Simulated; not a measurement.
# LuSe (Fm-3m): further runs

One crystal, LuSe, is run at these levels: PBEsol, PBEsol+D3(BJ), PBEsol+D3(BJ)-ATM; tasks: relaxation of cell and atoms.

All numbers are computed with an electronic-structure code; they aren't measurements. Logs are shortened: lines on timing, memory, paths and dates and some standing lists are left out, and cuts for length are marked.

### Step 1. Starting point

Symmetry: Fm-3m, No. 225, cubic system. Conventional cell: a = 5.576 Å, b = 5.576 Å, c = 5.576 Å, α = 90.00°, β = 90.00°, γ = 90.00°. Around Lu (site symmetry m-3m) lie 6 Se at 2.79 Å. Se (site symmetry m-3m) is surrounded by 6 Lu at 2.79 Å.

### Step 2. Relaxation of cell and atoms, PBEsol

Input file input.yaml:

```yaml
crystal:
  lattice:
    - [0.0, 2.788, 2.788]
    - [2.788, 0.0, 2.788]
    - [2.788, 2.788, 0.0]
  atoms:
    - { symbol: Lu, position: [0.0, 0.0, 0.0] }
    - { symbol: Se, position: [0.5, 0.5, 0.5] }
hamiltonian:
  xc: pbesol
  pseudopotentials: { kind: paw }
kpoints:
  mp_grid: { grid: [8, 8, 8] }
scf:
  occupations: { method: fermi_dirac, width: 0.05 }
output:
  forces: true
  stress: true
  eigenvalues: true
  write_density: true
  write_potential: true
  elf: true
  volumetric_format: npy
relax:
  f_tol: 0.01
  max_steps: 40
  cell: { stress_tol: 0.05 }
```

Potentials or basis: built-in PAW.

On the command line:

```sh
$ dft run input.yaml --threads 2 --pin off --max-ram 5632MiB --backend cpu --events-out ev --progress --plain --runs-dir out
```

The log of the run:

```text
Warning: RAYON_NUM_THREADS=2 ignored (pool sized by the plan → 2); use --threads N
Engine: dft, aarch64-unknown-linux-gnu
Pseudopotentials: kind: paw
Pseudopotential: Lu, paw, valence charge 25, recommended cutoff 420 eV (normal), Lu.paw
Pseudopotential: Se, paw, valence charge 16, recommended cutoff 420 eV (normal), Se.paw
Functional definition: PBEsol
  exchange = pbesol_x
  correlation = pbesol_c
Crystal: 2 atoms, lattice volume = 43.342 Å³
Basis set: ecut = 420 eV, 869 PW (Γ), exchange–correlation on 54×54×54 points (8 copies of the dense FFT grid, shifted against one another)
Bands: 25, of which v1, the nominal top of the filled ones, is band 21 counted from 1 (20 counted from 0)
Symmetry: 48 space group operations
Space group: Fm-3m (ITA 225), of the structure as read, at distance tolerance 3.5e-5 Å
k-points: 29 of 512
Non-local potential: Lu, projectors of the file, l = 0: 3, l = 1: 2, l = 2: 2, l = 3: 3
Non-local potential: Se, projectors of the file, l = 0: 2, l = 1: 2, l = 2: 3, l = 3: 1
PAW form: soft (Blöchl's): semilocal exchange-correlation on the pseudo side does not see the compensation charge
PAW frozen core: Lu, regenerated for the run's functional, and the local potential with it (the file was generated under x = pbe(κ = 0.804, μ = 0.2195149727645171), c = pbe(β = 0.06672455060314922))
PAW frozen core: Se, regenerated for the run's functional, and the local potential with it (the file was generated under x = pbe(κ = 0.804, μ = 0.2195149727645171), c = pbe(β = 0.06672455060314922))
PAW one-centre angular grid: Lu, 590 points (default); XC on 64 Gauss nodes
PAW one-centre angular grid: Se, 590 points (default); XC on 64 Gauss nodes
Initial density: superposition of atomic densities (neutral atoms: chi_scale 0, normalization atom), corrected by the library's trained network
Initial wavefunctions: pseudopotential atomic-orbital guess
Functional: x = pbesol(κ = 0.804, μ = 0.12345679012345678), c = pbesol(β = 0.046)
SCF iter   1: F=—  HF=-20038.930728 eV  |F-HF|=—  |Δ(HF+E_count)|=         —  Δρ=2.35e-3  dr2=3.24e-3  ethr=1.77e-3  ⟨swp⟩=5.2  Hψ=3447  notcnv=0
preconditioner: auto → none  [insulator: Δε(μ)=0.149 eV  Ē_g=13.360 eV  σ=0.050 eV  W_gap=0.59  n_scr=14 (ndim 8)  ℏωp=30.4 eV  f_vac=0.000  D(μ)=1.28/eV (n_scr^D=14)  ε∞_Penn≈6.2]
SCF iter   2: F=—  HF=-20038.927081 eV  |F-HF|=—  |Δ(HF+E_count)|=   3.65e-3  Δρ=9.90e-4  dr2=2.02e-4  ethr=7.90e-6  ⟨swp⟩=3.1  Hψ=2228  notcnv=0  defer=2
SCF iter   3: F=—  HF=-20038.927076 eV  |F-HF|=—  |Δ(HF+E_count)|=   4.26e-6  Δρ=4.88e-4  dr2=4.26e-5  ethr=4.93e-7  ⟨swp⟩=2.1  Hψ=1274  notcnv=0  defer=2
SCF iter   4: F=—  HF=-20038.927096 eV  |F-HF|=—  |Δ(HF+E_count)|=   1.94e-5  Δρ=1.85e-4  dr2=8.98e-6  ethr=1.04e-7  ⟨swp⟩=2.3  Hψ=1230  notcnv=0  defer=2
SCF iter   5: F=—  HF=-20038.927094 eV  |F-HF|=—  |Δ(HF+E_count)|=   1.43e-6  Δρ=4.93e-5  dr2=3.67e-7  ethr=2.19e-8  ⟨swp⟩=3.0  Hψ=1446  notcnv=0  defer=2
SCF iter   6: F=-20038.927094 eV  HF=-20038.927094 eV  |F-HF|=3.35e-10  |Δ(HF+E_count)|=   5.46e-8  Δρ=1.81e-5  dr2=3.27e-8  ethr=2.44e-10  ⟨swp⟩=13.9  Hψ=8051  notcnv=0
SCF 1 converged in 6 iterations: F = -20038.927094 eV  dr2 = 3.27e-8
relax step   1: F+E_penalty+E_count = -20038.92709423 eV  Δ(F+E_penalty+E_count) = +0.000e0 eV  max|allowed force component| = 5.095e-31 eV/Å  Δτ_max = 0.0000 Å  P = -1.088 GPa  Ω = 43.342 Å³  (6 SCF iters, dr2 threshold 1.00e-7 eV, accepted)
Crystal: 2 atoms, lattice volume = 42.207 Å³
Initial density: handed on by an earlier stage of this run
Initial wavefunctions: those handed on with the density
iter 1 solved again at ethr=7.06e-6 eV; its pass at ethr=3.10e-3 eV (dr2=2.89e-3 eV) is discarded
SCF iter   1: F=—  HF=-20038.927627 eV  |F-HF|=—  |Δ(HF+E_count)|=         —  Δρ=1.89e-3  dr2=2.81e-3  ethr=7.06e-6  ⟨swp⟩=2.4  Hψ=4714  notcnv=0
preconditioner: auto → none  [insulator: Δε(μ)=0.129 eV  Ē_g=13.447 eV  σ=0.050 eV  W_gap=0.55  n_scr=14 (ndim 8)  ℏωp=30.8 eV  f_vac=0.000  D(μ)=1.32/eV (n_scr^D=14)  ε∞_Penn≈6.2]
SCF iter   2: F=—  HF=-20038.926598 eV  |F-HF|=—  |Δ(HF+E_count)|=   1.03e-3  Δρ=8.06e-4  dr2=1.88e-4  ethr=6.86e-6  ⟨swp⟩=2.2  Hψ=1231  notcnv=0
SCF iter   3: F=—  HF=-20038.926515 eV  |F-HF|=—  |Δ(HF+E_count)|=   8.28e-5  Δρ=2.69e-4  dr2=3.11e-5  ethr=4.58e-7  ⟨swp⟩=3.3  Hψ=1677  notcnv=0
SCF iter   4: F=—  HF=-20038.926500 eV  |F-HF|=—  |Δ(HF+E_count)|=   1.59e-5  Δρ=1.87e-4  dr2=7.11e-6  ethr=7.59e-8  ⟨swp⟩=3.0  Hψ=1562  notcnv=0
SCF iter   5: F=—  HF=-20038.926497 eV  |F-HF|=—  |Δ(HF+E_count)|=   2.50e-6  Δρ=5.75e-5  dr2=7.85e-7  ethr=1.73e-8  ⟨swp⟩=2.5  Hψ=1411  notcnv=0
SCF iter   6: F=-20038.926497 eV  HF=-20038.926497 eV  |F-HF|=5.62e-9  |Δ(HF+E_count)|=   2.52e-7  Δρ=1.21e-5  dr2=3.47e-8  ethr=4.88e-10  ⟨swp⟩=13.0  Hψ=7983  notcnv=0
SCF 2 converged in 6 iterations: F = -20038.926497 eV  dr2 = 3.47e-8
relax step   2: F+E_penalty+E_count = -20038.92649681 eV  Δ(F+E_penalty+E_count) = +5.974e-4 eV  max|allowed force component| = 2.712e-31 eV/Å  Δτ_max = 0.0000 Å  P = +1.401 GPa  Ω = 42.207 Å³  energy of the carried Pulay correction = +2.977e-4 eV  (6 SCF iters, dr2 threshold 2.00e-7 eV, rejected (line search))
Crystal: 2 atoms, lattice volume = 42.838 Å³
iter 1 solved again at ethr=2.31e-6 eV; its pass at ethr=3.10e-3 eV (dr2=9.46e-4 eV) is discarded
SCF iter   1: F=—  HF=-20038.929361 eV  |F-HF|=—  |Δ(HF+E_count)|=         —  Δρ=1.06e-3  dr2=9.05e-4  ethr=2.31e-6  ⟨swp⟩=3.0  Hψ=4443  notcnv=0
preconditioner: auto → none  [insulator: Δε(μ)=0.149 eV  Ē_g=13.390 eV  σ=0.050 eV  W_gap=0.59  n_scr=14 (ndim 8)  ℏωp=30.6 eV  f_vac=0.000  D(μ)=1.26/eV (n_scr^D=14)  ε∞_Penn≈6.2]
SCF iter   2: F=—  HF=-20038.929028 eV  |F-HF|=—  |Δ(HF+E_count)|=   3.33e-4  Δρ=4.52e-4  dr2=6.11e-5  ethr=2.21e-6  ⟨swp⟩=2.0  Hψ=1140  notcnv=0
SCF iter   3: F=—  HF=-20038.929001 eV  |F-HF|=—  |Δ(HF+E_count)|=   2.70e-5  Δρ=1.49e-4  dr2=9.79e-6  ethr=1.49e-7  ⟨swp⟩=3.5  Hψ=1730  notcnv=0
SCF iter   4: F=—  HF=-20038.928998 eV  |F-HF|=—  |Δ(HF+E_count)|=   2.59e-6  Δρ=1.05e-4  dr2=2.29e-6  ethr=2.39e-8  ⟨swp⟩=3.0  Hψ=1551  notcnv=0
SCF iter   5: F=—  HF=-20038.928999 eV  |F-HF|=—  |Δ(HF+E_count)|=   7.46e-7  Δρ=3.18e-5  dr2=2.48e-7  ethr=5.59e-9  ⟨swp⟩=2.3  Hψ=1345  notcnv=0
SCF iter   6: F=—  HF=-20038.928999 eV  |F-HF|=—  |Δ(HF+E_count)|=   8.20e-8  Δρ=6.63e-6  dr2=1.09e-8  ethr=6.06e-10  ⟨swp⟩=2.1  Hψ=1306  notcnv=0
SCF iter   7: F=—  HF=-20038.928999 eV  |F-HF|=—  |Δ(HF+E_count)|=   1.75e-9  Δρ=8.87e-7  dr2=1.51e-10  ethr=2.66e-11  ⟨swp⟩=2.0  Hψ=1304  notcnv=0
SCF iter   8: F=-20038.928999 eV  HF=-20038.928999 eV  |F-HF|=0.00e0  |Δ(HF+E_count)|=  1.31e-10  Δρ=1.28e-7  dr2=2.21e-12  ethr=1.00e-12  ⟨swp⟩=9.4  Hψ=5341  notcnv=0
SCF 3 converged in 8 iterations: F = -20038.928999 eV  dr2 = 2.21e-12
relax step   3: F+E_penalty+E_count = -20038.92899885 eV  Δ(F+E_penalty+E_count) = -1.905e-3 eV  max|allowed force component| = 7.231e-31 eV/Å  Δτ_max = 0.0000 Å  P = -0.028 GPa  Ω = 42.838 Å³  energy of the carried Pulay correction = +1.311e-4 eV  (8 SCF iters, accepted)
Initial wavefunctions: pseudopotential atomic-orbital guess (no wavefunctions were taken with the density)
iter 1 solved again at ethr=5.68e-8 eV; its pass at ethr=3.10e-3 eV (dr2=2.33e-5 eV) is discarded
SCF iter   1: F=—  HF=-20038.928860 eV  |F-HF|=—  |Δ(HF+E_count)|=         —  Δρ=1.32e-5  dr2=1.22e-8  ethr=5.68e-8  ⟨swp⟩=5.4  Hψ=6535  notcnv=0
preconditioner: auto → none  [insulator: Δε(μ)=0.145 eV  Ē_g=13.398 eV  σ=0.050 eV  W_gap=0.58  n_scr=14 (ndim 8)  ℏωp=30.6 eV  f_vac=0.000  D(μ)=1.27/eV (n_scr^D=14)  ε∞_Penn≈6.2]
SCF iter   2: F=—  HF=-20038.928860 eV  |F-HF|=—  |Δ(HF+E_count)|=   4.80e-7  Δρ=8.75e-6  dr2=1.39e-8  ethr=2.97e-11  ⟨swp⟩=4.1  Hψ=2257  notcnv=0
SCF iter   3: F=—  HF=-20038.928860 eV  |F-HF|=—  |Δ(HF+E_count)|=   3.72e-9  Δρ=3.91e-6  dr2=1.51e-9  ethr=2.97e-11  ⟨swp⟩=3.0  Hψ=1514  notcnv=0
SCF iter   4: F=—  HF=-20038.928860 eV  |F-HF|=—  |Δ(HF+E_count)|=  1.13e-10  Δρ=2.04e-6  dr2=2.72e-10  ethr=3.67e-12  ⟨swp⟩=3.1  Hψ=1550  notcnv=0
SCF iter   5: F=—  HF=-20038.928860 eV  |F-HF|=—  |Δ(HF+E_count)|=  3.13e-10  Δρ=7.47e-7  dr2=3.43e-11  ethr=1.00e-12  ⟨swp⟩=2.1  Hψ=1316  notcnv=0
SCF iter   6: F=-20038.928860 eV  HF=-20038.928860 eV  |F-HF|=3.64e-12  |Δ(HF+E_count)|=  7.28e-11  Δρ=1.28e-7  dr2=1.05e-12  ethr=1.00e-12  ⟨swp⟩=8.4  Hψ=4778  notcnv=0
SCF 4 converged in 6 iterations: F = -20038.928860 eV  dr2 = 1.05e-12
relax step   4: F+E_penalty+E_count = -20038.92886013 eV  Δ(F+E_penalty+E_count) = +1.387e-4 eV  max|allowed force component| = 6.738e-31 eV/Å  Δτ_max = 0.0000 Å  P = -0.028 GPa  Ω = 42.838 Å³  stress off target by 2.83e-2 GPa  SCF on the basis re-selected at this cell (its energy is not comparable with the rows above)  (6 SCF iters)
basis re-selected at this cell: Δ(F+E_penalty+E_count) = +1.387e-4 eV, ΔP = -0.000 GPa vs the last step (what re-selecting the basis moved, of the pressure what is left beyond the Pulay correction that the steps carried, after the strain that the cell walked since its last selection, with what the two solves' SCF thresholds leave and, on support functions, any second-order correction that the steps lacked; it is no measure of the basis error at this ecutwfc). This SCF's stress stands 2.83e-2 GPa from its target on what of the cell is left free (relax.cell.stress_tol is 5.00e-2 GPa) and its largest allowed force component is 6.74e-31 eV/Å (relax.f_tol is 1.00e-2 eV/Å): within both
SCF converged after 6 iterations
Free energy (F): -20038.928860 eV
Harris-Foulkes:  -20038.928860 eV  (|F-HF|=3.64e-12)
Internal energy: -20038.918655 eV  (E = F + TS)
E sigma→0 (E₀):  -20038.923758 eV
Entropy (-TS):   -0.010205 eV (-5.103 meV/atom)
Fermi energy:    16.251134 eV
--- Per-component energies (eV) ---
  E_band       = -256.946638
  E_kinetic    = 543.319779
  E_local      = -8525.408545  (includes V_loc(G=0)·N_el)
  E_nonlocal   = -11.548052
  E_hartree    = 3764.259125
  E_xc         = -322.866035
  E_vxc        = -359.722776  (∫ρ·V_xc dr)
  E_paw        = -9122.883927  (= ΣΔE_a)
  E_vpaw       = 567.895288  (= ΣTr[D̂ρ^β])
  E_aug_tail   = -0.000568  (compensation charges beyond the density's cutoff)
  E_ewald      = -6365.991050
  E_core_change = 2.200618  (= ΣΔE_core)
  E_smearing   = -0.010205  (= −TS)
  E_closure    = -0.000000  (closes the sum)
  Σ components = -20038.928860   (vs F -20038.928860, Δ=0.00e0)
--- Forces (eV/Å), atoms counted from 1 ---
  atom   1  Lu    -0.00000000     0.00000000    -0.00000000
  atom   2  Se    -0.00000000     0.00000000     0.00000000
  max |Σ_I F_I| component: 1.18e-30 eV/Å
--- Stress (GPa, compression-positive) ---
       -0.028282      -0.000000      -0.000000
       -0.000000      -0.028282      -0.000000
       -0.000000      -0.000000      -0.028282
  P = ⅓ Tr σ = -0.0283 GPa (-0.283 kbar)
--- Band table (eV; the first three rows and the last of 29) ---
  k-point 0: bands = ["-40.9886", "-33.0949", "-33.0949", "-33.0811", "-33.0811", "-33.0811", "-11.6749", "-11.6749", "-11.6749", "0.3520", "10.0674", "10.0674", "10.0674", "10.2093", "10.2526", "10.2526", "10.2526", "13.3643", "13.3643", "13.3643", "16.0275", "16.0275", "16.0275", "16.5994", "16.9585"]
  k-point 1: bands = ["-40.9878", "-33.0949", "-33.0949", "-33.0811", "-33.0811", "-33.0811", "-11.7060", "-11.6770", "-11.6770", "0.5197", "10.0301", "10.0784", "10.0784", "10.2128", "10.2461", "10.2461", "10.2529", "12.2145", "12.8279", "12.8279", "16.1496", "16.3564", "16.3564", "17.7534", "17.7534"]
  k-point 2: bands = ["-40.9859", "-33.0950", "-33.0950", "-33.0810", "-33.0809", "-33.0809", "-11.7795", "-11.6820", "-11.6820", "0.9566", "9.7753", "10.1143", "10.1143", "10.2212", "10.2315", "10.2315", "10.2535", "10.7320", "11.9652", "11.9652", "16.3965", "17.1485", "17.1485", "19.4956", "19.4956"]
  k-point 28: bands = ["-40.9816", "-33.0949", "-33.0943", "-33.0809", "-33.0809", "-33.0805", "-11.7863", "-11.7863", "-11.7462", "1.4960", "9.9925", "10.1318", "10.1318", "10.2206", "10.2206", "10.2345", "10.2513", "10.7195", "10.7195", "10.7720", "17.2774", "17.2774", "17.9995", "19.8653", "20.1160"]
--- Relaxed structure (3 steps of the walk, 2 accepted, 1 SCFs on fresh bases) ---
  F+E_penalty+E_count = -20038.92886013 eV   max|allowed force component| = 6.738e-31 eV/Å   (the final SCF, on the basis selected at the relaxed cell)
  cell:  # Å, volume = 42.8381 Å³
    - [-8.152595252632945e-34, 2.777155018891927, 2.777155018891927]
    - [2.777155018891927, -1.1719355675659858e-33, 2.777155018891927]
    - [2.777155018891927, 2.777155018891927, -1.1719355675659858e-33]
  atoms:
    - { symbol: Lu, position: [3.9880563823470345e-49, -4.806119230007965e-49, -1.3293521274490118e-49] }
    - { symbol: Se, position: [0.5, 0.5, 0.5] }
```

It took 6.3 s on 2 threads of Arm Neoverse V1, shared host; peak memory 0.35 GiB.

What came out:

* Free energy: -20038.9289 eV
* Relaxed volume: 21.42 Å³/atom
* Relaxed cell: a = 3.927 Å, b = 3.927 Å, c = 3.927 Å, α = 60.00°, β = 60.00°, γ = 60.00°
* Space group after relaxing (to 0.05 Å): Fm-3m (No. 225)
* Energy gained by relaxing: 0.9 meV/atom
* Ionic steps: 3
* Pressure after relaxing: 0.0 GPa
* Band gap on the k mesh: none (metal or under the smearing width)

The path:
```csv
step,energy change (eV),largest force (eV/Å),volume (Å³)
1,0.0000,0.0000,43.34
2,-0.0019,0.0000,42.84
3,-0.0018,0.0000,42.84
```

Final structure:
```
Lu Se
1.0
     0.00000    2.77716    2.77716
     2.77716    0.00000    2.77716
     2.77716    2.77716    0.00000
Lu Se
1 1
Direct
  0.00000 0.00000 0.00000
  0.50000 0.50000 0.50000
```

Levels at points of the mesh, in eV from the Fermi level:
```csv
k point,band 17,band 18,band 19,band 20,band 21,band 22,band 23,band 24,band 25
"(0.00, 0.00, 0.00)",-6.00,-2.89,-2.89,-2.89,-0.22,-0.22,-0.22,0.35,0.71
"(0.00, 0.00, -0.50)",-6.00,-6.00,-5.18,-5.18,1.63,2.65,2.76,2.76,5.62
"(0.00, -0.50, -0.50)",-6.02,-6.00,-4.02,-4.02,-2.42,1.18,2.01,3.85,3.85
```

Caveat: the plane-wave basis is chosen anew once the cell has moved, so the energies of steps on either side of that aren't comparable; the PAW data sets come from PBE, with cores solved anew for the run's functional, which leaves a small shift of forces and pressure.

(Part 1 of 2 ends here.)
